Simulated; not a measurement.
## Stress against strain in SnO2

```xyz
6
Lattice="4.7374 0.0000 0.0000 0.0000 4.7374 0.0000 0.0000 0.0000 3.1864" Properties=species:S:1:pos:R:3 pbc="T T T"
Sn    0.0000    0.0000    0.0000
Sn    2.3687    2.3687    1.5932
O     1.4478    1.4478    0.0000
O     0.9208    3.8165    1.5932
O     3.2895    3.2895    0.0000
O     3.8165    0.9208    1.5932
```

Atom numbers follow the list: Sn1, Sn2, O3, O4, O5, O6.

The geometry is COD entry 2101853, unchecked; take it as a test cell.

Spin–orbit coupling is left out, though it moves levels of the heavy atoms by tenths of an eV or more.

Level of theory: DFT, PBE, all-electron LAPW, scalar-relativistic.

Settings: a Γ-centred 4×4×6 k mesh, Fermi–Dirac smearing of 0.03 eV, basis error target 1 meV/atom, no spin polarisation.

The strain is applied along the Cartesian axes of the cell as listed (the other components stay zero). Fractional coordinates are held (clamped ions).

σ is the change of stress from the unstrained cell, whose pressure is 10.75 GPa (positive in compression); in σ tension is positive, so slopes are stress–strain coefficients at that pressure.

Only quantities that a quadratic follows smoothly over the whole series are listed; rougher ones are left out.

```
εxx = εyy  σzz (GPa)  σxx (GPa)
  -0.0300     -12.26     -16.25
  -0.0200      -7.77     -10.26
  -0.0100      -3.70      -4.86
   0.0000       0.00       0.00
   0.0100       3.35       4.37
   0.0300       9.11      11.81
```

Question: Fit the series and read off the stiffness at zero strain.

Answer: Least-squares fits y = p0 + p1 x + p2 x² to the rows give σzz (GPa): p1 = 355, p2 = -1800; σxx (GPa): p1 = 467, p2 = -2500. So C13 + C23 = 355 GPa and C11 + C12 = 467 GPa, for these axes.

Question: One run, at εxx = εyy = 0.0200, is withheld. Predict its row.

Answer: The fits give 6.42, 8.36; the run gave 6.38, 8.29.

Time and hardware: 7 timed runs behind this (inputs of 6 atoms) took 17 to 96 s of wall time each (median 36 s), on 2 threads of Arm Neoverse V2 or Intel Xeon 6975P-C (Granite Rapids). Launch command: `dft run input.yaml --threads 2 --pin off --max-ram 6144MiB --backend cpu --events-out ev --progress --plain --runs-dir out`. The hosts were shared with other jobs. The program was a development build.
